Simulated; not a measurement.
## Ti-47 fingerprints of the forms of NaTiPO₅

All values are calculated (DFT, PBE, plane waves and PAW, scalar-relativistic, 420 eV cutoff), not measured. Q(Ti-47) = 302.0 mb, I = 5/2. The cells come from the Materials Project (computed, not necessarily observed phases), with the atoms as given. Forces reach 0.3 eV/Å in them. Spin–orbit coupling is left out.

Problem. A calculated Ti-47 parameter set reads: |C_Q| = 48.1 MHz, η = 0.02. Which structure does it belong to?
A. Pnma, 32 atoms in the cell run; Ti site: 6 O at 1.74–2.23 Å
B. P2_1/c, 32 atoms in the cell run; Ti site: 6 O at 1.75–2.06 Å

Solution. A. NaTiPO5 in Pnma gives |C_Q| = 48.1 MHz, η = 0.02; there Ti has 6 O at 1.74–2.23 Å. NaTiPO5 in P2_1/c gives |C_Q| = 75.9 MHz, η = 0.30; there Ti has 6 O at 1.75–2.06 Å.

Run times: of two timed runs behind this (inputs of 32 atoms), the shorter needed 20 s of wall time and the longer 1.9 min, on one thread of AMD EPYC 9R45 (Zen 5) or Arm Neoverse V1. The hosts were shared, and the program was a development build.
